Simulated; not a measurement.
A first try at Wannier functions of the valence bands of K2Se, space group Fm-3m, using the DFT code, driven from Python.

The cells in order, each with its output:

In [1]:
```python
from pathlib import Path

import dft as az
import tomllib

FUNCTIONAL = "PBEsol"
ECUT = 510
OCCUPATIONS = "fixed"
```

In [2]:
```python
k2se = (
    az.Lattice.of([0.0, 3.838, 3.838], [3.838, 0.0, 3.838], [3.838, 3.838, 0.0])
    .atom("K", [0.25, 0.25, 0.25])
    .atom("K", [0.75, 0.75, 0.75])
    .atom("Se", [0.0, 0.0, 0.0])
)

k2se.resolved().tree()["lattice"]
```
Out [2]:
```text
((0.0, 3.838, 3.838), (3.838, 0.0, 3.838), (3.838, 3.838, 0.0))
```

In [3]:
```python
model = (
    k2se.calculation()
    .functional(FUNCTIONAL)
    .basis(ECUT)
    .kpoints(4, 4)
    .occupations(OCCUPATIONS)
    .wannier(mesh=(4, 4, 4), projections=[az.TrialShell("Se", "p")], minimise=True)
)
outcome = model.run(threads=1, runs_dir="w90")
spreads = tomllib.loads(Path(outcome.output_folder, "results", "wannier.spreads.toml").read_text())
print("converged:", spreads["converged"], "in", spreads["n_iter"], "steps; least projectability", round(spreads["least_projectability"], 3))
print("invariant, diagonal, off-diagonal spread (A^2):", *(round(spreads[k], 4) for k in ("omega_i_ang2", "omega_d_ang2", "omega_od_ang2")))
for function in spreads["wannier"]:
    print("centre", [round(v, 3) for v in function["r"]], "spread", round(function["spread"], 4))
```
```text
Traceback (most recent call last):
  File "<cell 3>", line 5, in <module>
    .kpoints(4, 4)
     ~~~~~~~^^^^^^
  ...
dft.errors.InputError: .kpoints: what is read by position is the divisions, one whole number for all three axes or three, or the one word "gamma", got (4, 4). The rest is named: spacing=, density=, length=, shift= (mesh steps: half a step is 0.5), center=, and points= for k-points listed one by one  [kpoints.mp_grid.grid]
```

Why does it end like this?

The fault: the mesh has two divisions, not one or three. The change:

```diff
--- before
+++ after
@@
 ECUT = 510
+KMESH = (4, 4, 4)
 OCCUPATIONS = "fixed"
@@
     .basis(ECUT)
-    .kpoints(4, 4)
+    .kpoints(*KMESH, center="gamma")
     .occupations(OCCUPATIONS)
```

The cells in order, each with its output:

```python
from pathlib import Path

import dft as az
import tomllib

FUNCTIONAL = "PBEsol"
ECUT = 510
KMESH = (4, 4, 4)
OCCUPATIONS = "fixed"
```

```python
k2se = (
    az.Lattice.of([0.0, 3.838, 3.838], [3.838, 0.0, 3.838], [3.838, 3.838, 0.0])
    .atom("K", [0.25, 0.25, 0.25])
    .atom("K", [0.75, 0.75, 0.75])
    .atom("Se", [0.0, 0.0, 0.0])
)

k2se.resolved().tree()["lattice"]
```

    ((0.0, 3.838, 3.838), (3.838, 0.0, 3.838), (3.838, 3.838, 0.0))

```python
model = (
    k2se.calculation()
    .functional(FUNCTIONAL)
    .basis(ECUT)
    .kpoints(*KMESH, center="gamma")
    .occupations(OCCUPATIONS)
    .wannier(mesh=(4, 4, 4), projections=[az.TrialShell("Se", "p")], minimise=True)
)
outcome = model.run(threads=1, runs_dir="w90")
spreads = tomllib.loads(Path(outcome.output_folder, "results", "wannier.spreads.toml").read_text())
print("converged:", spreads["converged"], "in", spreads["n_iter"], "steps; least projectability", round(spreads["least_projectability"], 3))
print("invariant, diagonal, off-diagonal spread (A^2):", *(round(spreads[k], 4) for k in ("omega_i_ang2", "omega_d_ang2", "omega_od_ang2")))
for function in spreads["wannier"]:
    print("centre", [round(v, 3) for v in function["r"]], "spread", round(function["spread"], 4))
```

    converged: True in 25 steps; least projectability 0.916
    invariant, diagonal, off-diagonal spread (A^2): 7.4813 0.0 0.0642
    centre [-0.0, -0.0, 0.0] spread 2.5152
    centre [0.0, 0.0, 0.0] spread 2.5152
    centre [-0.0, 0.0, -0.0] spread 2.5152

The structure is a deposited one; some such entries were measured under pressure or heat, so a shift against it needn't be the functional's error alone. The whole script took 4.7 s on 1 thread of Arm Neoverse V1, on a shared host, peak memory 0.39 GiB.
